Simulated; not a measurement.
# NaSbF6 with carbon replacing Sb: do the settings matter for the field gradients?

Cell: a cell of NaSbF6 (space group Pa-3) built from a COD entry, with all atoms left at the host's positions.

Space group R-3:H (No. 148); a = 11.5683, c = 14.1682 Å, γ = 120.00°.

```csv
site,Wyckoff,site symmetry,x,y,z
Na1,3b,-3.,0.0000,0.0000,0.5000
Na2,9d,-1,0.8333,0.1667,0.1667
C,3a,-3.,0.0000,0.0000,0.0000
Sb,9e,-1,0.1667,0.8333,0.3333
F9,18f,1,0.5417,0.1833,0.4083
F10,18f,1,0.8083,0.0167,0.7417
F11,18f,1,0.8917,0.7833,0.5583
F12,18f,1,0.7583,0.0167,0.2917
```

One atom of each set is listed; the run and its k-mesh use a cell of 32 atoms with edges of 8.18, 8.18, 8.18 Å.

Reference run. The numbers come from a DFT calculation (PBE, plane waves and PAW, scalar-relativistic, 420 eV cutoff, Γ-centred 3×3×3 k-points, Fermi–Dirac smearing 0.01 eV, cell charge -1).

(1) The input is changed as follows: `basis.ecutwfc`: not typed → 18.4 Ry; `scf.mixing.preconditioner`: not typed → ldos. What happens to V_zz (10²¹ V/m²) and η?

Answers

(1) 

```tsv
site	V_zz reference	η reference	V_zz changed	η changed
Na1	1.24	0.00	1.17	0.00
Na2	1.20	0.43	1.13	0.44
C	-0.028	0.00	-0.024	0.00
Sb	3.02	0.41	2.97	0.41
F9	28.3	0.05	24.4	0.05
F10	17.02	0.07	14.62	0.07
F11	16.25	0.07	13.94	0.07
F12	17.03	0.08	14.62	0.08
```

The largest change of V_zz is on F9, from 28.3 to 24.4. In per cent, |V_zz| changes by -6 on Na, -1 on Sb, -14 on F (all sites that start above 0.5). SCF iterations: 10 and 10. New warnings: cutoff below recommended. In the changed run the cutoff of 250 eV lies below the one recommended for these PAW files, so its values aren't converged ones.

On the reference run: The defect repeats with the cell of 32 atoms, so it feels its images: sites between two images don't show the values beside a lone defect, and zeros or small values of η there can come from the images' arrangement. F, Na and Sb carry a gradient in the pure host already, so the values there aren't the defect's effect alone. A uniform background compensates the cell's charge. Without spin–orbit coupling (the program notes it for Sb) the gradients can shift by some per cent, and by up to a factor of two, as the program warns. With these PAW files V_zz is typically within 2 to 3 % of all-electron values, but misses above 10 % occur on Sb. The neighbours have not yet relaxed around the defect (largest force 3.0 eV/Å), so a real crystal will differ.

Time and hardware: of two timed runs behind this (inputs of 32 atoms), the shorter took 64 s of wall time and the longer 2.1 min, on one thread of Arm Neoverse N1. Launch command: `dft run input.yaml --threads 1 --pin off --max-ram 3072MiB --backend cpu --events-out ev --progress --plain --runs-dir out`. The machines were shared, so the times are rough. The program was a development build.
